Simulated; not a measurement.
# CrBr2: density of states with PBEsol+U

Crystal: CrBr2.

```
Br Cr
1.0
     3.74467   -1.83106    0.00000
     3.74467    1.83106    0.00000
    -0.72685    0.00000    6.46595
Br Cr
2 1
Cartesian
  2.0956 0.0000 4.9579
  4.6669 0.0000 1.5080
  0.0000 0.0000 0.0000
```

The cell is a database's computed one.

```yaml
Program: an electronic-structure code
Task: density of states
Functional: PBEsol
Potentials_or_basis: all-electron LAPW, scalar-relativistic
Cutoff: 250 eV (chosen from the basis error)
Basis_error_allowed: 0.002 eV/atom
k_mesh: 8 × 8 × 4
Occupations: fermi-dirac, width 0.05 eV
Spin: collinear spin, ferromagnetic start
Starting_moments: "[0.0, 0.0, 3.0] μB"
Hubbard_terms: Cr d U = 2 eV
```

```
Pressure               : -1.5 GPa
Largest force          : 0.225 eV/Å
Band gap on the k mesh : 1.19 eV, indirect (least direct gap 1.41 eV)
Net moment             : 4.00 μB per cell
Absolute moment        : 4.28 μB per cell
Site moments           : Br -0.04; Cr +3.75 μB
```

Forces in eV/Å, atoms in the order of the input:
```
Br   0.031  0.000  0.223
Br  -0.031  0.000 -0.223
Cr   0.000  0.000  0.000
```

Stress tensor (GPa, compression positive):
```
-1.38  0.00 -0.17
 0.00 -1.75  0.00
-0.17  0.00 -1.23
```

Levels at points of the mesh, in eV from the valence-band top:
Spin up:
```csv
k point,band 32,band 33,band 34,band 35,band 36,band 37
"(0.00, 0.00, 0.00)",-1.52,-1.24,-0.06,1.73,3.10,4.31
"(0.00, 0.00, -0.50)",-1.52,-1.20,0.00,1.81,4.35,4.43
"(0.00, -0.50, 0.00)",-1.50,-1.16,-0.01,1.70,4.65,4.77
"(0.00, -0.50, -0.50)",-1.50,-1.18,-0.10,1.73,4.51,4.70
"(-0.50, -0.50, 0.00)",-1.34,-1.05,-0.12,1.79,5.36,5.68
"(-0.50, -0.50, -0.50)",-1.34,-1.05,-0.05,1.67,4.57,4.85
```
Spin down:
| k point | band 27 | band 28 | band 29 | band 30 | band 31 | band 32 | band 33 | band 34 |
| --- | --- | --- | --- | --- | --- | --- | --- | --- |
| (0.00, 0.00, 0.00) | -2.38 | -1.65 | -1.64 | -1.56 | 2.95 | 3.06 | 3.65 | 3.94 |
| (0.00, 0.00, -0.50) | -2.44 | -2.33 | -1.72 | -1.68 | 3.01 | 3.44 | 3.71 | 3.95 |
| (0.00, -0.50, 0.00) | -3.29 | -2.45 | -2.27 | -2.24 | 3.24 | 3.84 | 4.01 | 4.14 |
| (0.00, -0.50, -0.50) | -3.01 | -2.48 | -2.42 | -1.99 | 3.31 | 3.93 | 4.00 | 4.12 |
| (-0.50, -0.50, 0.00) | -2.68 | -2.59 | -2.42 | -2.13 | 2.83 | 3.78 | 4.26 | 4.30 |
| (-0.50, -0.50, -0.50) | -2.50 | -2.32 | -2.02 | -1.96 | 2.81 | 3.67 | 4.26 | 4.31 |

States per cell in windows of 0.5 eV (zero at the valence-band top; states under -8 eV left out):
```
from (eV)    up  down
     -8.0  0.00  0.00
     -7.5  0.00  0.00
     -7.0  0.00  0.00
     -6.5  0.00  0.00
     -6.0  0.00  0.00
     -5.5  0.11  0.00
     -5.0  0.77  0.07
     -4.5  0.66  0.84
     -4.0  0.98  0.80
     -3.5  1.32  0.83
     -3.0  1.15  1.07
     -2.5  0.87  1.87
     -2.0  0.69  0.52
     -1.5  1.94  0.00
     -1.0  0.52  0.00
     -0.5  0.98  0.00
      0.0  0.00  0.00
      0.5  0.00  0.00
      1.0  0.52  0.00
      1.5  0.48  0.00
      2.0  0.00  0.00
      2.5  0.00  0.12
      3.0  0.00  0.94
      3.5  0.03  2.35
      4.0  0.10  1.57
      4.5  0.65  0.06
      5.0  0.79  0.20
      5.5  0.40  0.73
```

Run time: 54 s on 4 threads of Arm Neoverse V1 (shared host), peak memory 0.92 GiB.

Caveat: the magnetic state may not be the lowest; U is the effective U less J, on atomic orbitals that reach past the spheres; this functional lacks dispersion, which binds the layers, so the pressure and a relaxed spacing across them are unreliable; the density of states is complete only up to the lowest level of the last band computed. A k mesh can miss the band edges.
